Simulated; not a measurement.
**TaRu under changes of volume**

One of the cells (16.185 Å³/atom); the others are scaled copies at fixed shape and fractional positions:

```
CELL_PARAMETERS angstrom
3.18700 0.00000 0.00000
0.00000 3.18700 0.00000
0.00000 0.00000 3.18700
ATOMIC_POSITIONS crystal
Ta 0.50000 0.50000 0.50000
Ru 0.00000 0.00000 0.00000
```

| Quantity | Value |
| --- | --- |
| Program | unnamed code |
| Functional | r2SCAN |
| Potentials or basis | built-in PAW |
| Cutoff | 500 eV (not typed: the program's choice for these potentials) |
| k mesh | 8 × 8 × 8 |
| Occupations | fermi-dirac, width 0.05 eV |
| Spin | no spin polarisation |

```tsv
volume (Å³/atom)	energy over the lowest point (meV/atom)	pressure (GPa)
15.214	12.45	9.3
15.538	0.27	3.1
15.861	0.00	-2.5
16.185	10.38	-7.4
16.509	30.25	-11.9
16.833	?	?
17.156	94.64	-19.5
```

What does the run at 16.833 Å³/atom give?

Energy over the lowest point 58.64 meV/atom; pressure -15.9 GPa.

Worked out: A Birch-Murnaghan fit of order 3 (a polynomial in V^(-2/3)) to the other rows has its minimum at 15.71 Å³/atom with B0 = V·E''(V) = 269 GPa and B' = 4.4. It gives 58.69 meV/atom at 16.833 Å³/atom, against the run's 58.64, and -dE/dV = -16.0 GPa, against -15.9.

Energies are extrapolated to zero smearing.

Caveats: the PAW data sets come from PBE, with cores solved anew for the run's functional, which leaves a small shift of forces and pressure.

Cost: 7 timed runs behind this (r2SCAN single point; inputs of 2 atoms) took 2 to 2.5 s of wall time each (median 2.2 s), on 2 threads of Arm Neoverse V1. Launch command: `dft run input.yaml --threads 2 --pin off --max-ram 5632MiB --backend cpu --events-out ev --progress --plain --runs-dir out`. The hosts were shared with other jobs. The program was a development build.
